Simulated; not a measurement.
Wanted: the native input for a run.

```
Task                : relaxation of cell and atoms
Functional          : PBEsol
Potentials or basis : built-in PAW
Cutoff              : 420 eV (not typed: the program's choice for these potentials)
k mesh              : 9 × 9 × 9
Occupations         : fermi-dirac, width 0.05 eV
Spin                : collinear spin, ferromagnetic start
Starting moments    : [0.6, 4.0] μB
```

Crystal: MnRh.

```
CELL_PARAMETERS angstrom
3.04400 0.00000 0.00000
0.00000 3.04400 0.00000
0.00000 0.00000 3.04400
ATOMIC_POSITIONS crystal
Rh 0.50000 0.50000 0.50000
Mn 0.00000 0.00000 0.00000
```

One way to write it, as run:

input.yaml

```yaml
crystal:
  lattice:
    - [3.044, 0.0, 0.0]
    - [0.0, 3.044, 0.0]
    - [0.0, 0.0, 3.044]
  atoms:
    - { symbol: Rh, position: [0.5, 0.5, 0.5], spin: 0.6 }
    - { symbol: Mn, position: [0.0, 0.0, 0.0], spin: 4.0 }
hamiltonian:
  xc: pbesol
  pseudopotentials: { kind: paw }
magnetization:
  spin_polarized: true
kpoints:
  mp_grid: { grid: [9, 9, 9] }
scf:
  occupations: { method: fermi_dirac, width: 0.05 }
output:
  forces: true
  stress: true
  eigenvalues: true
relax:
  f_tol: 0.01
  max_steps: 40
  cell: { stress_tol: 0.05 }
```

Potentials or basis: built-in PAW.

Launch:

```console
$ dft run input.yaml --threads 2 --pin off --max-ram 5632MiB --backend cpu --events-out ev --progress --plain --runs-dir out
```

It gave:

| Property | Result |
| --- | --- |
| Relaxed volume | 13.33 Å³/atom |
| Relaxed cell | a = 2.988 Å, b = 2.988 Å, c = 2.988 Å, α = 90.00°, β = 90.00°, γ = 90.00° |
| Space group after relaxing (to 0.05 Å) | Pm-3m (No. 221) |
| Energy gained by relaxing | 25.9 meV/atom |
| Ionic steps | 5 |
| Pressure after relaxing | 0.0 GPa |
| Band gap on the k mesh | none (metal or under the smearing width) |
| Net moment | 4.03 μB per cell |
| Absolute moment | 4.07 μB per cell |
| Site moments | Rh +0.56; Mn +3.35 μB |

Caveat: the plane-wave basis is chosen anew once the cell has moved, so the energies of steps on either side of that aren't comparable; the PAW data sets come from PBE, with cores solved anew for the run's functional, which leaves a small shift of forces and pressure.

Wall time 25 s on 2 threads of Intel(R) Xeon(R) Processor @ 2.50GHz (Skylake/Cascade Lake) (shared host), peak memory 0.37 GiB.
